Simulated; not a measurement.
# OsO2 (P4_2/mnm): one cell, many starting occupations (series 2)

DFT+U has many self-consistent solutions. How far apart do the states of OsO2 (P4_2/mnm) lie when only the starting occupations change? Cell and atoms stay fixed.

Computed with an electronic-structure code (DFT PBE+U (U_eff = 3 eV on Os d), plane waves, PAW, no spin–orbit coupling unless a run says so, unless a step's input says otherwise).

### Step 1. The starting structure

Symmetry: P4_2/mnm, No. 136, tetragonal system. Conventional cell: a = 4.500 Å, b = 4.500 Å, c = 3.184 Å, α = 90.00°, β = 90.00°, γ = 90.00°. Os (site symmetry mmm) has 6 O at 1.96 to 2.01 Å as nearest neighbours. Around O (site symmetry m2m) lie 3 Os at 1.96 to 2.01 Å.

Structure file:

```cif
data_structure
_symmetry_space_group_name_H-M 'P 1'
_symmetry_Int_Tables_number 1
_cell_length_a 4.5003
_cell_length_b 4.5003
_cell_length_c 3.1839
_cell_angle_alpha 90.000
_cell_angle_beta 90.000
_cell_angle_gamma 90.000
_cell_volume 64.48
loop_
_atom_site_label
_atom_site_type_symbol
_atom_site_fract_x
_atom_site_fract_y
_atom_site_fract_z
_atom_site_occupancy
Os1 Os 0.00000 0.00000 0.00000 1
Os2 Os 0.50000 0.50000 0.50000 1
O1 O 0.30810 0.30810 0.00000 1
O2 O 0.19190 0.80810 0.50000 1
O3 O 0.69190 0.69190 0.00000 1
O4 O 0.80810 0.19190 0.50000 1
```

Magnetic order typed: ferromagnetic.

The runs: random orbitals: single harmonics, second filling; random orbitals: fully mixed, first filling; random orbitals: single harmonics, first filling; random orbitals: fully mixed, one electron more; random orbitals: drawn by pairs, first filling.

An earlier series on this cell reached its lowest free state from «from atoms, default search», perhaps among other starts.

### Step 2. Random orbitals: single harmonics, second filling

Contents of input.yaml:

```yaml
crystal:
  lattice:
    - [4.50030066, 0.0, 0.0]
    - [0.0, 4.50030066, 0.0]
    - [0.0, 0.0, 3.18390046]
  atoms:
    - { symbol: Os, position: [0.0, 0.0, 0.0], spin: 0.3 }
    - { symbol: Os, position: [0.5, 0.5, 0.5], spin: 0.3 }
    - { symbol: O, position: [0.3081, 0.3081, 0.0] }
    - { symbol: O, position: [0.1919, 0.8081, 0.5] }
    - { symbol: O, position: [0.6919, 0.6919, 0.0] }
    - { symbol: O, position: [0.8081, 0.1919, 0.5] }
basis:
  ecutwfc: 420
  ecutrho_ratio: 4
kpoints:
  mp_grid: { grid: [4, 4, 6] }
hamiltonian:
  xc: pbe
  hubbard:
    sites:
      - { site: 0, l: d, u_eff: 3.0, starting_ns: [{ spin: up, occupation_matrix: s0up }, { spin: down, occupation_matrix: s0down }] }
      - { site: 1, l: d, u_eff: 3.0, starting_ns: [{ spin: up, occupation_matrix: s1up }, { spin: down, occupation_matrix: s1down }] }
    occupation_matrices:
      s0up:
        matrix:
          - [0.02, 0.0, 0.0, 0.0, 0.0]
          - [0.0, 0.97, 0.0, 0.0, 0.0]
          - [0.0, 0.0, 0.02, 0.0, 0.0]
          - [0.0, 0.0, 0.0, 0.97, 0.0]
          - [0.0, 0.0, 0.0, 0.0, 0.02]
      s0down:
        matrix:
          - [0.97, 0.0, 0.0, 0.0, 0.0]
          - [0.0, 0.02, 0.0, 0.0, 0.0]
          - [0.0, 0.0, 0.02, 0.0, 0.0]
          - [0.0, 0.0, 0.0, 0.02, 0.0]
          - [0.0, 0.0, 0.0, 0.0, 0.97]
      s1up:
        matrix:
          - [0.02, 0.0, 0.0, 0.0, 0.0]
          - [0.0, 0.97, 0.0, 0.0, 0.0]
          - [0.0, 0.0, 0.02, 0.0, 0.0]
          - [0.0, 0.0, 0.0, 0.97, 0.0]
          - [0.0, 0.0, 0.0, 0.0, 0.02]
      s1down:
        matrix:
          - [0.97, 0.0, 0.0, 0.0, 0.0]
          - [0.0, 0.02, 0.0, 0.0, 0.0]
          - [0.0, 0.0, 0.02, 0.0, 0.0]
          - [0.0, 0.0, 0.0, 0.02, 0.0]
          - [0.0, 0.0, 0.0, 0.0, 0.97]
    ns_hold: { iters: 5 }
scf:
  occupations: { method: gaussian, width: 0.05 }
  lower_state_search: "off"
  max_iter: 150
output:
  forces: true
  stress: true
  eigenvalues: true
  populations: true
  hubbard: { sites: [{ site: 0, l: d }, { site: 1, l: d }] }
magnetization:
  spin_polarized: true
```

The typed matrices put 0.97 on the chosen orbitals and 0.02 on the others, and are held for 5 cycles.

On the command line:

```bash
dft run input.yaml --threads 4 --pin off --max-ram 6144MiB --backend cpu --events-out ev --progress --plain --runs-dir out
```

Log, cut to the lines that bear on the results:

```text
Warning: crystal.symmetry: narrowed to the stabiliser of the occupation matrices — unitary ops 16 → 8; lowered by the specified shells (site 0, l: d), (site 1, l: d); largest admitted image defect 4.4e-16, smallest excluded 9.5e-1 — at a splitting's scale: the group the occupation [...]
Warning: RAYON_NUM_THREADS=4 ignored (pool sized by the plan → 4); use --threads N
Os: projections on atomic orbitals take those of the free atom [Kr 4d10 4f14] 5s2 5p6 5d6 6s2, of charge +0.00 (hamiltonian.pseudopotentials.projection_atoms); the dataset's partial waves leave at most 7.8e-5 of an orbital's norm unspanned inside its sphere
O: projections on atomic orbitals take those of the free atom [He] 2s2 2p4, of charge +0.00 (hamiltonian.pseudopotentials.projection_atoms); the dataset's partial waves leave at most 1.9e-8 of an orbital's norm unspanned inside its sphere
[...]
Pseudopotentials: kind: paw
Pseudopotential: Os, paw, valence charge 16, recommended cutoff 420 eV (normal), Os.paw
Pseudopotential: O, paw, valence charge 6, recommended cutoff 420 eV (normal), O.paw
Functional definition: PBE
[...]
Crystal: 6 atoms, lattice volume = 64.483 Å³
Basis set: ecut = 420 eV, 1243 PW (Γ), exchange–correlation on 64×64×48 points (8 copies of the dense FFT grid, shifted against one another)
Bands: 35, of which v1, the nominal top of the filled ones, is band 28 counted from 1 (27 counted from 0)
Symmetry: 8 space group operations
k-points: 36 of 96
[...]
Starting moments: Σ|m| = 0.6 μB on 2 of 6 sites
[...]
SCF iter   1: F=—  HF=-25021.747956 eV  |F-HF|=—  |Δ(HF+E_count)|=         —  Δρ=5.32e-2 (↑5.32e-2 ↓4.50e-2)  dr2=1.61e0  dr2_m=5.08e-1  M=1.665 μB ∫|m|=1.989 μB  β_m=1.00  ethr=2.88e-3  ⟨swp⟩=1.1  Hψ=12406  notcnv=0
[...]
WARN: the net moment that the starting moments add up to was not kept: the SCF closed with a net magnetisation of 2.1e-2 μB in size, at most 0.1 of the 0.6 μB that the starting moments add up to as vectors. Its absolute magnetisation is 4.4e-1 μB, where they sum to 0.6 μB in size (2 [...]
WARN: hamiltonian.hubbard: on 4 of 4 specified blocks the occupation matrix of this SCF's result fails the test of the specified filling. At site 0 ↑ (sites count from 0 in the list of atoms of the cell that this SCF solves) the least filled combination of the orbitals specified full has [...]
--- Stress (GPa, compression-positive) ---
        3.401349       0.000000       0.000000
        0.000000       3.401356       0.000000
        0.000000       0.000000       8.823489
  P = ⅓ Tr σ = 5.2087 GPa (52.087 kbar)
--- Band table (eV; the first three rows and the last of 72) ---
[...]
Occupation matrices written to <dir>
--- Löwdin populations: 6 sites ---
  site symbol       q [e]    m [muB]
     0     Os     14.6468    -0.0423
     1     Os     14.6468    -0.0423
     2      O      6.6271     0.0156
     3      O      6.6271     0.0156
     4      O      6.6271     0.0156
     5      O      6.6271     0.0156
  spilling = 0.003534 (of n_electrons = 56.000000)
--- Occupation matrices: 2 shells (run DFT+U table (all-electron-ortho-atomic); ε = 1.01e-3) ---
  Os0 d_5D: site group D2h (mmm)
  Os0 d_5D up     Tr n = 3.0613  λ = 0.358 0.389 0.502 0.838 0.974  [xz 0.50 B3g(1.00) | xy 0.63 Ag(1.00) | x2-y2 1.00 B1g(1.00) | yz 0.50 B2g(1.00) | z2 0.63 Ag(1.00)]
  Os0 d_5D dn     Tr n = 3.1038  λ = 0.359 0.389 0.659 0.726 0.971  [xz 0.50 B3g(1.00) | xy 0.63 Ag(1.00) | x2-y2 1.00 B1g(1.00) | yz 0.50 B2g(1.00) | z2 0.63 Ag(1.00)]
  specified occupation → Os0 d_5D up: matrix, ‖Δ‖_F = 1.3615, Tr Δ = -1.0613, displaced = 1.4280, d_λ = 0.7074; orbital distance = 1.7321
  specified occupation → Os0 d_5D dn: matrix, ‖Δ‖_F = 1.1655, Tr Δ = -1.1038, displaced = 1.1328, d_λ = 0.8477; orbital distance = 1.4142
  Os1 d_5D: site group D2h (mmm)
  Os1 d_5D up     Tr n = 3.0613  λ = 0.358 0.389 0.502 0.838 0.974  [xz 0.50 B3g(1.00) | xy 0.63 Ag(1.00) | x2-y2 1.00 B1g(1.00) | yz 0.50 B2g(1.00) | z2 0.63 Ag(1.00)]
  Os1 d_5D dn     Tr n = 3.1038  λ = 0.359 0.389 0.659 0.726 0.971  [xz 0.50 B3g(1.00) | xy 0.63 Ag(1.00) | x2-y2 1.00 B1g(1.00) | yz 0.50 B2g(1.00) | z2 0.63 Ag(1.00)]
  specified occupation → Os1 d_5D up: matrix, ‖Δ‖_F = 1.3615, Tr Δ = -1.0613, displaced = 1.4280, d_λ = 0.7074; orbital distance = 1.7321
  specified occupation → Os1 d_5D dn: matrix, ‖Δ‖_F = 1.1655, Tr Δ = -1.1038, displaced = 1.1328, d_λ = 0.8477; orbital distance = 1.4142
  Tr n, λ and their labels are of the run-group-symmetrised matrices; stabiliser: 16 of 32 elements of G0×{1,Θ} (closed), max defect 6.1e-6 at τ = 2.1e-4
```

Run time: 29 s. Hardware: 4 threads of Arm Neoverse V1, shared host; peak memory 0.73 GiB.

Result: no gap, pressure 5.2 GPa, no moment over 0.05 μB in any sphere, largest force component 0.31 eV/Å, 8 symmetry operations imposed. The program reports that the typed filling wasn't kept.

How the shells are filled (orbitals counted by the eigenvalues of the occupation matrices):

```tsv
shell	channel	electrons	over 0.8	0.2 to 0.8	under 0.2
Os 5d (atom 1)	up	3.06	2	3	0
Os 5d (atom 1)	down	3.10	1	4	0
```

### Step 3. Random orbitals: fully mixed, first filling

Contents of input.yaml:

```yaml
crystal:
  lattice:
    - [4.50030066, 0.0, 0.0]
    - [0.0, 4.50030066, 0.0]
    - [0.0, 0.0, 3.18390046]
  atoms:
    - { symbol: Os, position: [0.0, 0.0, 0.0], spin: 4.0 }
    - { symbol: Os, position: [0.5, 0.5, 0.5], spin: 4.0 }
    - { symbol: O, position: [0.3081, 0.3081, 0.0] }
    - { symbol: O, position: [0.1919, 0.8081, 0.5] }
    - { symbol: O, position: [0.6919, 0.6919, 0.0] }
    - { symbol: O, position: [0.8081, 0.1919, 0.5] }
basis:
  ecutwfc: 420
  ecutrho_ratio: 4
kpoints:
  mp_grid: { grid: [4, 4, 6] }
hamiltonian:
  xc: pbe
  hubbard:
    sites:
      - { site: 0, l: d, u_eff: 3.0, starting_ns: [{ spin: up, occupation_matrix: s0up }, { spin: down, occupation_matrix: s0down }] }
      - { site: 1, l: d, u_eff: 3.0, starting_ns: [{ spin: up, occupation_matrix: s1up }, { spin: down, occupation_matrix: s1down }] }
    occupation_matrices:
      s0up:
        matrix:
          - [0.90098, 0.20962, 0.01534, -0.12526, -0.03068]
          - [0.20962, 0.33338, -0.04658, 0.38042, 0.09316]
          - [0.01534, -0.04658, 0.96659, 0.02784, 0.00682]
          - [-0.12526, 0.38042, 0.02784, 0.74268, -0.05567]
          - [-0.03068, 0.09316, 0.00682, -0.05567, 0.95637]
      s0down:
        matrix:
          - [0.02, 0.0, 0.0, 0.0, 0.0]
          - [0.0, 0.02, 0.0, 0.0, 0.0]
          - [0.0, 0.0, 0.02, 0.0, 0.0]
          - [0.0, 0.0, 0.0, 0.02, 0.0]
          - [0.0, 0.0, 0.0, 0.0, 0.02]
      s1up:
        matrix:
          - [0.7932, -0.02467, -0.29604, 0.11924, 0.18503]
          - [-0.02467, 0.96656, -0.04131, 0.01664, 0.02582]
          - [-0.29604, -0.04131, 0.4743, 0.19966, 0.30981]
          - [0.11924, 0.01664, 0.19966, 0.88958, -0.12479]
          - [0.18503, 0.02582, 0.30981, -0.12479, 0.77637]
      s1down:
        matrix:
          - [0.02, 0.0, 0.0, 0.0, 0.0]
          - [0.0, 0.02, 0.0, 0.0, 0.0]
          - [0.0, 0.0, 0.02, 0.0, 0.0]
          - [0.0, 0.0, 0.0, 0.02, 0.0]
          - [0.0, 0.0, 0.0, 0.0, 0.02]
    ns_hold: { iters: 12 }
scf:
  occupations: { method: gaussian, width: 0.05 }
  lower_state_search: "off"
  max_iter: 150
output:
  forces: true
  stress: true
  eigenvalues: true
  populations: true
  hubbard: { sites: [{ site: 0, l: d }, { site: 1, l: d }] }
magnetization:
  spin_polarized: true
```

The typed matrices are held for 12 cycles.

On the command line:

```bash
dft run input.yaml --threads 4 --pin off --max-ram 6144MiB --backend cpu --events-out ev --progress --plain --runs-dir out
```

Log, cut to the lines that bear on the results:

```text
Warning: crystal.symmetry: narrowed to the stabiliser of the occupation matrices — unitary ops 16 → 2; lowered by the specified shells (site 0, l: d), (site 1, l: d); largest admitted image defect 4.4e-16, smallest excluded 5.8e-1 — at a splitting's scale: the group the occupation [...]
Warning: RAYON_NUM_THREADS=4 ignored (pool sized by the plan → 4); use --threads N
Os: projections on atomic orbitals take those of the free atom [Kr 4d10 4f14] 5s2 5p6 5d6 6s2, of charge +0.00 (hamiltonian.pseudopotentials.projection_atoms); the dataset's partial waves leave at most 7.8e-5 of an orbital's norm unspanned inside its sphere
O: projections on atomic orbitals take those of the free atom [He] 2s2 2p4, of charge +0.00 (hamiltonian.pseudopotentials.projection_atoms); the dataset's partial waves leave at most 1.9e-8 of an orbital's norm unspanned inside its sphere
[...]
[... 4 set-up lines as earlier in the session ...]
[...]
Crystal: 6 atoms, lattice volume = 64.483 Å³
Basis set: ecut = 420 eV, 1243 PW (Γ), exchange–correlation on 64×64×48 points (8 copies of the dense FFT grid, shifted against one another)
[...]
WARN: the starting moments were not kept: 1 of 2 ended reversed and 1 kept their direction, counting a site from 0.1 of the cell's largest site moment. The largest reversed, site 0 (counted from 0, in the order of the report's site_moments_mub), started with +4.0 μB and closes at -8.2e-1 [...]
WARN: hamiltonian.hubbard: on 4 of 4 specified blocks the occupation matrix of this SCF's result fails the test of the specified filling. At site 0 ↑ (sites count from 0 in the list of atoms of the cell that this SCF solves) the least filled combination of the orbitals specified full has [...]
     4      O      6.6873     0.0059
     5      O      6.6865    -0.0063
  spilling = 0.003957 (of n_electrons = 56.000000)
--- Occupation matrices: 2 shells (run DFT+U table (all-electron-ortho-atomic); ε = 2.00e-2, under-converged) ---
  Os0 d_5D: site group D2h (mmm)
  Os0 d_5D up     Tr n = 2.3611  λ = 0.291 0.351 0.355 0.393 0.971  [xz 0.50 B2g(1.00) | 2× x2-y2 0.50 B1g(0.50) | xy 0.65 Ag(1.00) | z2 0.65 Ag(1.00)]
  Os0 d_5D dn     Tr n = 3.6685  λ = 0.371 0.418 0.949 0.954 0.976  [yz 0.50 B3g(1.00) | xy 0.65 Ag(1.00) | 2× x2-y2 0.50 B2g(0.50) | z2 0.65 Ag(1.00)]
  specified occupation → Os0 d_5D up: matrix, ‖Δ‖_F = 1.1570, Tr Δ = +1.5389, displaced = 1.1969, d_λ = 1.0809; orbital distance = 1.1083
  specified occupation → Os0 d_5D dn: matrix, ‖Δ‖_F = 1.7122, Tr Δ = -3.5685, displaced = 1.7842, d_λ = 1.7122; orbital distance = 0.0000
  Os1 d_5D: site group D2h (mmm)
  Os1 d_5D up     Tr n = 3.6762  λ = 0.375 0.420 0.949 0.957 0.976  [yz 0.50 B3g(1.00) | xy 0.65 Ag(1.00) | 3× x2-y2 0.33 Ag(0.33)]
  Os1 d_5D dn     Tr n = 2.3465  λ = 0.271 0.355 0.356 0.393 0.971  [yz 0.50 B2g(1.00) | 2× x2-y2 0.50 B1g(0.50) | xy 0.66 Ag(1.00) | z2 0.66 Ag(1.00)]
  specified occupation → Os1 d_5D up: matrix, ‖Δ‖_F = 1.0942, Tr Δ = +0.2239, displaced = 0.9324, d_λ = 0.6552; orbital distance = 1.1780
  specified occupation → Os1 d_5D dn: matrix, ‖Δ‖_F = 1.1543, Tr Δ = -2.2465, displaced = 1.1232, d_λ = 1.1543; orbital distance = 0.0000
  Tr n, λ and their labels are of the run-group-symmetrised matrices; stabiliser: 8 of 32 elements of G0×{1,Θ} (closed), max defect 3.0e-6 at τ = 5.4e-3
```

It took 61 s on 4 threads of Arm Neoverse V1, shared host; peak memory 0.93 GiB.

Result: no gap, pressure 10.0 GPa, moments in spheres Os -0.82, 0.83 μB, largest force component 0.28 eV/Å, 2 symmetry operations imposed. The program reports that the typed filling wasn't kept.

How the shells are filled (orbitals counted by the eigenvalues of the occupation matrices):

```tsv
shell	channel	electrons	over 0.8	0.2 to 0.8	under 0.2
Os 5d (atom 1)	up	2.36	1	4	0
Os 5d (atom 1)	down	3.67	3	2	0
Os 5d (atom 2)	up	3.68	3	2	0
Os 5d (atom 2)	down	2.35	1	4	0
```

### Step 4. Random orbitals: single harmonics, first filling

input.yaml, as its differences from that of step 3:

```diff
@@ -26,7 +26,7 @@
         matrix:
-          - [0.90098, 0.20962, 0.01534, -0.12526, -0.03068]
-          - [0.20962, 0.33338, -0.04658, 0.38042, 0.09316]
-          - [0.01534, -0.04658, 0.96659, 0.02784, 0.00682]
-          - [-0.12526, 0.38042, 0.02784, 0.74268, -0.05567]
-          - [-0.03068, 0.09316, 0.00682, -0.05567, 0.95637]
+          - [0.97, 0.0, 0.0, 0.0, 0.0]
+          - [0.0, 0.97, 0.0, 0.0, 0.0]
+          - [0.0, 0.0, 0.97, 0.0, 0.0]
+          - [0.0, 0.0, 0.0, 0.97, 0.0]
+          - [0.0, 0.0, 0.0, 0.0, 0.02]
       s0down:
@@ -40,7 +40,7 @@
         matrix:
-          - [0.7932, -0.02467, -0.29604, 0.11924, 0.18503]
-          - [-0.02467, 0.96656, -0.04131, 0.01664, 0.02582]
-          - [-0.29604, -0.04131, 0.4743, 0.19966, 0.30981]
-          - [0.11924, 0.01664, 0.19966, 0.88958, -0.12479]
-          - [0.18503, 0.02582, 0.30981, -0.12479, 0.77637]
+          - [0.97, 0.0, 0.0, 0.0, 0.0]
+          - [0.0, 0.97, 0.0, 0.0, 0.0]
+          - [0.0, 0.0, 0.97, 0.0, 0.0]
+          - [0.0, 0.0, 0.0, 0.97, 0.0]
+          - [0.0, 0.0, 0.0, 0.0, 0.02]
       s1down:
@@ -52,3 +52,3 @@
           - [0.0, 0.0, 0.0, 0.0, 0.02]
-    ns_hold: { iters: 12 }
+    ns_hold: { iters: 5 }
 scf:
```

The typed matrices put 0.97 on the chosen orbitals and 0.02 on the others, and are held for 5 cycles.

On the command line:

```bash
dft run input.yaml --threads 4 --pin off --max-ram 6144MiB --backend cpu --events-out ev --progress --plain --runs-dir out
```

Log, cut to the lines that bear on the results:

```text
Warning: RAYON_NUM_THREADS=4 ignored (pool sized by the plan → 4); use --threads N
Os: projections on atomic orbitals take those of the free atom [Kr 4d10 4f14] 5s2 5p6 5d6 6s2, of charge +0.00 (hamiltonian.pseudopotentials.projection_atoms); the dataset's partial waves leave at most 7.8e-5 of an orbital's norm unspanned inside its sphere
O: projections on atomic orbitals take those of the free atom [He] 2s2 2p4, of charge +0.00 (hamiltonian.pseudopotentials.projection_atoms); the dataset's partial waves leave at most 1.9e-8 of an orbital's norm unspanned inside its sphere
[...]
[... 4 set-up lines as earlier in the session ...]
[...]
Crystal: 6 atoms, lattice volume = 64.483 Å³
Basis set: ecut = 420 eV, 1243 PW (Γ), exchange–correlation on 64×64×48 points (8 copies of the dense FFT grid, shifted against one another)
[...]
WARN: hamiltonian.hubbard: on 4 of 4 specified blocks the occupation matrix of this SCF's result fails the test of the specified filling. At site 0 ↑ (sites count from 0 in the list of atoms of the cell that this SCF solves) the least filled combination of the orbitals specified full has [...]
  Os0 d_5D dn     Tr n = 2.6555  λ = 0.344 0.355 0.389 0.598 0.971  [xz 0.50 B3g(1.00) | xz 0.50 B2g(1.00) | xy 0.65 Ag(1.00) | x2-y2 1.00 B1g(1.00) | z2 0.65 Ag(1.00)]
  specified occupation → Os0 d_5D up: matrix, ‖Δ‖_F = 0.9575, Tr Δ = +0.4464, displaced = 0.8904, d_λ = 0.6927; orbital distance = 1.4142
  specified occupation → Os0 d_5D dn: matrix, ‖Δ‖_F = 1.2611, Tr Δ = -2.5555, displaced = 1.2778, d_λ = 1.2611; orbital distance = 0.0000
  Os1 d_5D: site group D2h (mmm)
  Os1 d_5D up     Tr n = 3.4536  λ = 0.371 0.404 0.789 0.914 0.976  [xz 0.50 B3g(1.00) | xy 0.66 Ag(1.00) | x2-y2 1.00 B1g(1.00) | xz 0.50 B2g(1.00) | z2 0.66 Ag(1.00)]
  Os1 d_5D dn     Tr n = 2.6555  λ = 0.344 0.355 0.389 0.598 0.971  [xz 0.50 B3g(1.00) | xz 0.50 B2g(1.00) | xy 0.65 Ag(1.00) | x2-y2 1.00 B1g(1.00) | z2 0.65 Ag(1.00)]
  specified occupation → Os1 d_5D up: matrix, ‖Δ‖_F = 0.9575, Tr Δ = +0.4464, displaced = 0.8904, d_λ = 0.6927; orbital distance = 1.4142
  specified occupation → Os1 d_5D dn: matrix, ‖Δ‖_F = 1.2611, Tr Δ = -2.5555, displaced = 1.2778, d_λ = 1.2611; orbital distance = 0.0000
  Tr n, λ and their labels are of the run-group-symmetrised matrices; stabiliser: 16 of 32 elements of G0×{1,Θ} (closed), max defect 2.1e-15 at τ = 4.4e-4
```

Run time: 5.6 s. Hardware: 4 threads of Arm Neoverse V1, shared host; peak memory 0.45 GiB.

Result: no gap, pressure 7.6 GPa, moments in spheres Os 0.50; O 0.07 μB, largest force component 0.25 eV/Å, 16 symmetry operations imposed. The program reports that the typed filling wasn't kept.

How the shells are filled (orbitals counted by the eigenvalues of the occupation matrices):

```tsv
shell	channel	electrons	over 0.8	0.2 to 0.8	under 0.2
Os 5d (atom 1)	up	3.45	2	3	0
Os 5d (atom 1)	down	2.66	1	4	0
```

(Continued in part 2 of 2.)
